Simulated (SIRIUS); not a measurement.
# LaS (Fm-3m) in SIRIUS: convergence with density tol

Aim: find how far density tol must go before the results for LaS settle, at PBE. This setting moves, with any that are tied to it; all else stays.

All numbers are computed with SIRIUS 7.10.0; they aren't measurements. Logs are shortened: lines on timing, memory, paths and dates and some standing lists are left out, and cuts for length are marked. The log counts tension as positive stress, the text compression.

### Step 1. The structure

Symmetry: Fm-3m, No. 225, cubic system. Conventional cell: a = 5.854 Å, b = 5.854 Å, c = 5.854 Å, α = 90.00°, β = 90.00°, γ = 90.00°. La (site symmetry m-3m) has 6 S at 2.93 Å as nearest neighbours. Around S (site symmetry m-3m) lie 6 La at 2.93 Å.

### Step 2. With density tol 0.01

Contents of sirius.json:

```json
{
  "control": {
    "processing_unit": "cpu",
    "verbosity": 2,
    "num_bands_to_print": 16,
    "print_forces": true,
    "print_stress": true
  },
  "parameters": {
    "electronic_structure_method": "pseudopotential",
    "xc_functionals": ["XC_GGA_X_PBE", "XC_GGA_C_PBE"],
    "gk_cutoff": 7.1,
    "pw_cutoff": 20.1,
    "ngridk": [8, 8, 8],
    "shiftk": [0, 0, 0],
    "smearing": "gaussian",
    "smearing_width": 0.0018374661,
    "num_bands": 16,
    "num_mag_dims": 0,
    "num_dft_iter": 100,
    "energy_tol": 0.01,
    "density_tol": 0.01
  },
  "iterative_solver": {
    "type": "davidson",
    "min_tolerance": 1e-10
  },
  "mixer": {
    "type": "anderson",
    "beta": 0.7,
    "max_history": 8
  },
  "settings": {
    "tol_ne": 1e-10
  },
  "unit_cell": {
    "lattice_vectors": [
      [0.0, 5.53122836678, 5.53122836678],
      [5.53122836678, 0.0, 5.53122836678],
      [5.53122836678, 5.53122836678, 0.0]
    ],
    "atom_coordinate_units": "lattice",
    "atom_types": ["La", "S"],
    "atom_files": {
      "La": "La.json",
      "S": "S.json"
    },
    "atoms": {
      "La": [
        [0.0, 0.0, 0.0]
      ],
      "S": [
        [0.5, 0.5, 0.5]
      ]
    }
  }
}
```

Potentials or basis: JTH 2.0 PBE (PAW).

On the command line:

```
$ upf_to_json La.GGA_PBE-JTH.UPF
$ upf_to_json S.GGA_PBE-JTH.UPF
$ OMP_NUM_THREADS=1 sirius.scf --input=sirius.json --output=out.json --task=0
```

Wall time 86 s (1 thread of Arm Neoverse V2, shared host); peak memory 0.75 GiB.

Results:

```
Free energy            : -7140.6798 eV
Pressure               : 1.5 GPa
Band gap on the k mesh : none (metal or under the smearing width)
```

### Step 3. With density tol 0.001

sirius.json: that of step 2 with these lines changed.

```diff
@@ -20,4 +20,4 @@
     "num_dft_iter": 100,
-    "energy_tol": 0.01,
-    "density_tol": 0.01
+    "energy_tol": 0.001,
+    "density_tol": 0.001
   },
```

Potentials or basis: JTH 2.0 PBE (PAW).

On the command line:

```
$ upf_to_json La.GGA_PBE-JTH.UPF
$ upf_to_json S.GGA_PBE-JTH.UPF
$ OMP_NUM_THREADS=1 sirius.scf --input=sirius.json --output=out.json --task=0
```

It took 86 s on 1 thread of Arm Neoverse V2, shared host; peak memory 0.75 GiB.

What came out:

```yaml
Free_energy: -7140.6798 eV
Pressure: 1.5 GPa
Band_gap_on_the_k_mesh: none (metal or under the smearing width)
```

### Step 4. With density tol 0.0001

sirius.json: that of step 3 with these lines changed.

```diff
@@ -20,4 +20,4 @@
     "num_dft_iter": 100,
-    "energy_tol": 0.001,
-    "density_tol": 0.001
+    "energy_tol": 0.0001,
+    "density_tol": 0.0001
   },
```

On the command line:

```
$ upf_to_json La.GGA_PBE-JTH.UPF
$ upf_to_json S.GGA_PBE-JTH.UPF
$ OMP_NUM_THREADS=1 sirius.scf --input=sirius.json --output=out.json --task=0
```

Wall time 85 s (1 thread of Arm Neoverse V2, shared host); peak memory 0.75 GiB.

It converged, with:

* Free energy: -7140.6798 eV
* Pressure: 1.5 GPa
* Band gap on the k mesh: none (metal or under the smearing width)

### Step 5. With density tol 1e-05

sirius.json: that of step 4 with these lines changed.

```diff
@@ -20,4 +20,4 @@
     "num_dft_iter": 100,
-    "energy_tol": 0.0001,
-    "density_tol": 0.0001
+    "energy_tol": 1e-05,
+    "density_tol": 1e-05
   },
@@ -37,6 +37,7 @@
     "lattice_vectors": [
-      [0.0, 5.53122836678, 5.53122836678],
-      [5.53122836678, 0.0, 5.53122836678],
-      [5.53122836678, 5.53122836678, 0.0]
+      [0.0, 0.707106781187, 0.707106781187],
+      [0.707106781187, 0.0, 0.707106781187],
+      [0.707106781187, 0.707106781187, 0.0]
     ],
+    "lattice_vectors_scale": 7.8223381729,
     "atom_coordinate_units": "lattice",
```

On the command line:

```
$ upf_to_json La.GGA_PBE-JTH.UPF
$ upf_to_json S.GGA_PBE-JTH.UPF
$ OMP_NUM_THREADS=1 sirius.scf --input=sirius.json --output=out.json --task=0
```

It took 86 s on 1 thread of Arm Neoverse V2, shared host; peak memory 0.75 GiB.

The run converged. Its results:

| Property | Result |
| --- | --- |
| Free energy | -7140.6798 eV |
| Pressure | 1.5 GPa |
| Band gap on the k mesh | none (metal or under the smearing width) |

### Step 6. With density tol 1e-06

sirius.json: that of step 5 with these lines changed.

```diff
@@ -20,4 +20,4 @@
     "num_dft_iter": 100,
-    "energy_tol": 1e-05,
-    "density_tol": 1e-05
+    "energy_tol": 1e-06,
+    "density_tol": 1e-06
   },
@@ -37,7 +37,6 @@
     "lattice_vectors": [
-      [0.0, 0.707106781187, 0.707106781187],
-      [0.707106781187, 0.0, 0.707106781187],
-      [0.707106781187, 0.707106781187, 0.0]
+      [0.0, 5.53122836678, 5.53122836678],
+      [5.53122836678, 0.0, 5.53122836678],
+      [5.53122836678, 5.53122836678, 0.0]
     ],
-    "lattice_vectors_scale": 7.8223381729,
     "atom_coordinate_units": "lattice",
```

Potentials or basis: JTH 2.0 PBE (PAW).

On the command line:

```
$ upf_to_json La.GGA_PBE-JTH.UPF
$ upf_to_json S.GGA_PBE-JTH.UPF
$ OMP_NUM_THREADS=1 sirius.scf --input=sirius.json --output=out.json --task=0
```

Wall time 85 s (1 thread of Arm Neoverse V2, shared host); peak memory 0.75 GiB.

The run converged. Its results:

```
Free energy            : -7140.6798 eV
Pressure               : 1.5 GPa
Band gap on the k mesh : none (metal or under the smearing width)
```

### Step 7. With density tol 1e-07

sirius.json: that of step 6 with these lines changed.

```diff
@@ -20,4 +20,4 @@
     "num_dft_iter": 100,
-    "energy_tol": 1e-06,
-    "density_tol": 1e-06
+    "energy_tol": 1e-07,
+    "density_tol": 1e-07
   },
```

Potentials or basis: JTH 2.0 PBE (PAW).

On the command line:

```
$ upf_to_json La.GGA_PBE-JTH.UPF
$ upf_to_json S.GGA_PBE-JTH.UPF
$ OMP_NUM_THREADS=1 sirius.scf --input=sirius.json --output=out.json --task=0
```

Standard output:

```text
[info] SIRIUS version : 7.10.0
[info] number of MPI ranks           : 1
[info] MPI grid                      : 1 1
[info] maximum number of OMP threads : 1
[fft] FFT context for density and potential
[fft] =====================================
[fft]   comm size                             : 1
[fft]   plane wave cutoff                     : 20.1
[fft]   grid size                             : 54 54 54   total : 157464
[fft]   grid limits                           : -26 27   -26 27   -26 27
[fft]   number of G-vectors within the cutoff : 23184
[fft]   local number of G-vectors             : 23184
[fft]   number of G-shells                    : 1219
[fft] FFT context for coarse grid
[fft] =====================================
[fft]   comm size                             : 1
[fft]   plane wave cutoff                     : 14.2
[fft]   grid size                             : 40 40 40   total : 64000
[fft]   grid limits                           : -19 20   -19 20   -19 20
[fft]   number of G-vectors within the cutoff : 8181
[fft]   local number of G-vectors             : 8181
[fft]   number of G-shells                    : 470
[unit cell] lattice vectors
[unit cell]   a1 :       0.0000000000      5.5312283668      5.5312283668
[unit cell]   a2 :       5.5312283668      0.0000000000      5.5312283668
[unit cell]   a3 :       5.5312283668      5.5312283668      0.0000000000
[unit cell] reciprocal lattice vectors
[unit cell]   b1 :      -0.5679737746      0.5679737746      0.5679737746
[unit cell]   b2 :       0.5679737746     -0.5679737746      0.5679737746
[unit cell]   b3 :       0.5679737746      0.5679737746     -0.5679737746
[unit cell] unit cell volume :       338.45019144 [a.u.^3]
[unit cell] 1/sqrt(omega)    :         0.05435664
[unit cell] MT volume        :         0.00000000 ( 0.00%)
[unit cell] IT volume        :       338.45019144 (100.00%)
[unit cell] number of atom types : 2
[unit cell] type id : 0 symbol : La mt_radius :  14.983487 num_atoms : 1
[unit cell] type id : 1 symbol :  S mt_radius :  14.915654 num_atoms : 1
[unit cell] total number of atoms : 2
[unit cell] number of symmetry classes : 2
[unit cell] number of PAW atoms : 2
[unit cell] PAW atoms : 0 1
[unit cell] atom id  type id  class id             position                      vector_field
[unit cell] ------------------------------------------------------------------------------------------
[unit cell]      0        0        0      0.00000   0.00000   0.00000      0.00000   0.00000   0.00000
[unit cell]      1        1        1      0.50000   0.50000   0.50000      0.00000   0.00000   0.00000
[unit cell] atom id         position (Cartesian, a.u.)
[unit cell] ---------------------------------------------
[unit cell]      0       0.000000    0.000000    0.000000
[unit cell]      1       5.531228    5.531228    5.531228
[unit cell] class id : 0 atom id : 0
[unit cell] class id : 1 atom id : 1
[unit cell] minimum bond length:     5.531228
[unit cell] total number of pseudo wave-functions: 40
[sym] space group number   : 225
[sym] international symbol : Fm-3m
[sym] Hall symbol          : -F 4 2 3
[sym] space group transformation matrix :
[sym]   0.0000  0.5000  0.5000
[sym]   0.5000  0.0000  0.5000
[sym]   0.5000  0.5000  0.0000
[sym] space group origin shift :
[sym]   0.0000  0.0000  0.0000
[sym] number of space group operations  : 48
[sym] number of magnetic group operations : 48
[... 467 lines left out ...]
[diagonalize] ik:   25   -0.775036   -0.199472   -0.188378   -0.182201   -0.048084    0.265842    0.292112    0.295430    0.431086    0.481615    0.500746    0.502900    0.505324    0.510654    0.511233    0.526706
[diagonalize] ik:   26   -0.775161   -0.202096   -0.188564   -0.179642   -0.041832    0.255502    0.280409    0.297860    0.458474    0.467782    0.498331    0.501430    0.505870    0.510724    0.511028    0.533294
[diagonalize] ik:   27   -0.774919   -0.195720   -0.186896   -0.184847   -0.059880    0.287420    0.300228    0.305717    0.398453    0.493173    0.501579    0.504871    0.505030    0.510561    0.512742    0.524956
[diagonalize] ik:   28   -0.774904   -0.190811   -0.190389   -0.190389   -0.049526    0.263594    0.299063    0.299063    0.454789    0.454789    0.503236    0.503236    0.505361    0.509894    0.510483    0.534130
[find] Charges and magnetic moments
[find] --------------------------------------------------------------------------------
[find] total charge          : 17.000000
[find] Energy
[find] --------------------------------------------------------------------------------
[find] valence_eval_sum               :      -0.67255935
[find] <rho|V^{XC}>                   :      -9.34846877
[find] <rho|E^{XC}>                   :     -11.56723953
[find] <mag|B^{XC}>                   :       0.00000000
[find] <rho|V^{H}>                    :       8.69563659
[find] one-electron contribution      :       1.25269217 (Ha),       2.50538433 (Ry)
[find] hartree contribution           :       4.34781829
[find] xc contribution                :     -11.56723953
[find] ewald contribution             :     -39.03599839
[find] PAW contribution               :    -217.41230984
[find] smearing (-TS)                 :      -0.00010622
[find] SCF correction                 :       0.00000003
[find] Total energy                   :    -262.41503726 (Ha),    -524.83007453 (Ry)
[find] Free energy (E-TS)             :    -262.41514348 (Ha),    -524.83028697 (Ry)
[find] band gap (eV)                  :       0.00000000
[find] Efermi                         :       0.43839306
[find] iteration : 30, RMS : 7.786641012992e-08, energy difference : -6.309619493550e-12
[find] Hartree energy of density residual : 1.931082911011e-14
[find] bands are converged : true
[find] iterative solver converged : true
[find] converged after 31 SCF iterations!
[find] Charges and magnetic moments
[find] --------------------------------------------------------------------------------
[find] total charge          : 17.000000
[find] Energy
[find] --------------------------------------------------------------------------------
[find] valence_eval_sum               :      -0.67255935
[find] <rho|V^{XC}>                   :      -9.34846877
[find] <rho|E^{XC}>                   :     -11.56723953
[find] <mag|B^{XC}>                   :       0.00000000
[find] <rho|V^{H}>                    :       8.69563659
[find] one-electron contribution      :       1.25269217 (Ha),       2.50538433 (Ry)
[find] hartree contribution           :       4.34781829
[find] xc contribution                :     -11.56723953
[find] ewald contribution             :     -39.03599839
[find] PAW contribution               :    -217.41230984
[find] smearing (-TS)                 :      -0.00010622
[find] SCF correction                 :       0.00000003
[find] Total energy                   :    -262.41503726 (Ha),    -524.83007453 (Ry)
[find] Free energy (E-TS)             :    -262.41514348 (Ha),    -524.83028697 (Ry)
[find] band gap (eV)                  :       0.00000000
[find] Efermi                         :       0.43839306
[ground_state] === stress tensor components [kbar] ===
[ground_state] === stress_kin ===
[ground_state] -8303.880317   -0.000000    0.000000
[ground_state]    -0.000000-8303.880317    0.000000
[ground_state]     0.000000    0.000000-8303.880317
[ground_state] === stress_har ===
[ground_state] -1259.832978   -0.000000    0.000000
[ground_state]    -0.000000-1259.832978    0.000000
[ground_state]     0.000000    0.000000-1259.832978
[ground_state] === stress_ewald ===
[ground_state] 11311.153036    0.000000   -0.000000
[ground_state]     0.00000011311.153036   -0.000000
[ground_state]    -0.000000   -0.00000011311.153036
[ground_state] === stress_vloc ===
[ground_state] -3055.438280   -0.000000   -0.000000
[ground_state]    -0.000000-3055.438280    0.000000
[ground_state]    -0.000000    0.000000-3055.438280
[ground_state] === stress_xc ===
[ground_state] -1847.293652   -0.000000    0.000000
[ground_state]    -0.000000-1847.293652    0.000000
[ground_state]     0.000000    0.000000-1847.293652
[ground_state] === stress_core ===
[ground_state]  4404.599395    0.000000   -0.000000
[ground_state]     0.000000 4404.599395   -0.000000
[ground_state]    -0.000000   -0.000000 4404.599395
[ground_state] === stress_nonloc ===
[ground_state] -2852.445234   -0.000000    0.000000
[ground_state]    -0.000000-2852.445234    0.000000
[ground_state]     0.000000    0.000000-2852.445234
[ground_state] === stress_us ===
[ground_state]  1588.194910    0.000000   -0.000000
[ground_state]     0.000000 1588.194910   -0.000000
[ground_state]    -0.000000   -0.000000 1588.194910
[ground_state] === stress_us_nl ===
[ground_state] -1264.250324   -0.000000   -0.000000
[ground_state]    -0.000000-1264.250324    0.000000
[ground_state]    -0.000000    0.000000-1264.250324
[ground_state] === stress_total ===
[ground_state]   -14.943120    0.000000   -0.000000
[ground_state]     0.000000  -14.943120    0.000000
[ground_state]    -0.000000    0.000000  -14.943120
[ground_state] ==== total Forces in Ha/bohr =====
[ground_state] atom:    0, force:       0.0000000      0.0000000      0.0000000
[ground_state] atom:    1, force:       0.0000000      0.0000000      0.0000000
[ground_state] ==== ultrasoft contribution from Qij =====
[ground_state] atom:    0, force:       0.0000000      0.0000000      0.0000000
[ground_state] atom:    1, force:       0.0000000      0.0000000      0.0000000
[ground_state] ==== non-local contribution from Beta-projector =====
[ground_state] atom:    0, force:       0.0000000      0.0000000      0.0000000
[ground_state] atom:    1, force:       0.0000000      0.0000000      0.0000000
[ground_state] ==== contribution from local potential =====
[ground_state] atom:    0, force:       0.0000000      0.0000000      0.0000000
[ground_state] atom:    1, force:       0.0000000      0.0000000      0.0000000
[ground_state] ==== contribution from core density =====
[ground_state] atom:    0, force:       0.0000000      0.0000000      0.0000000
[ground_state] atom:    1, force:       0.0000000      0.0000000      0.0000000
[ground_state] ==== Ewald forces from ions =====
[ground_state] atom:    0, force:       0.0000000      0.0000000      0.0000000
[ground_state] atom:    1, force:       0.0000000      0.0000000      0.0000000
[~DFT_ground_state] local op. applied: 31045
[~DFT_ground_state] evp. work count: 7956
[~DFT_ground_state] number of iterative solver steps: 2387
```

Wall time 97 s (1 thread of Arm Neoverse V2, shared host); peak memory 0.75 GiB.

What came out:

```yaml
Free_energy: -7140.6798 eV
Pressure: 1.5 GPa
Band_gap_on_the_k_mesh: none (metal or under the smearing width)
```

### Step 8. Result

```csv
density tol,"energy less the tightest run, at zero smearing (meV/atom)",SCF cycles,CPU time (s),peak memory (GiB)
0.01,0.00,26,86,0.75
0.001,0.00,26,86,0.75
0.0001,0.00,26,85,0.75
1e-05,0.00,26,86,0.75
1e-06,0.00,26,85,0.75
1e-07,0.00,31,97,0.75
```

Against the tightest run, the energy stays within 1 meV/atom from 0.01 on. The tightest run that finished is the yardstick and may itself not be fully converged.
